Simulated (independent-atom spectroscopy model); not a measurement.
## Neutron scattering length density of NaFeAs

Material: NaFeAs, density 4.641 g/cm³ (from a DFT-relaxed cell). Computed from tabulated neutron scattering lengths and cross sections; absorption goes as the wavelength, and magnetic scattering is left out.

Input settings:

```yaml
task: "neutron"
elements: ["Na", "Fe", "As"]
counts: [1, 1, 1]
density: 4.641   # g/cm^3
wavelength: 2.5   # A
hydrogen: "none present"
```

Wavelength 2.5 Å.

```
Scattering length density                                : 3.57 × 10⁻⁶ Å⁻²
Critical q                                               : 0.0134 Å⁻¹
Absorption coefficient                                   : 0.192 cm⁻¹
Incoherent coefficient                                   : 0.0378 cm⁻¹
N × coherent cross section (no crystal structure)        : 0.333 cm⁻¹
1/e length, absorption and incoherent                    : 43.6 mm
X-ray scattering length density at Cu Kα (rₑNΣf₁, Henke) : 34.9 × 10⁻⁶ Å⁻²
```
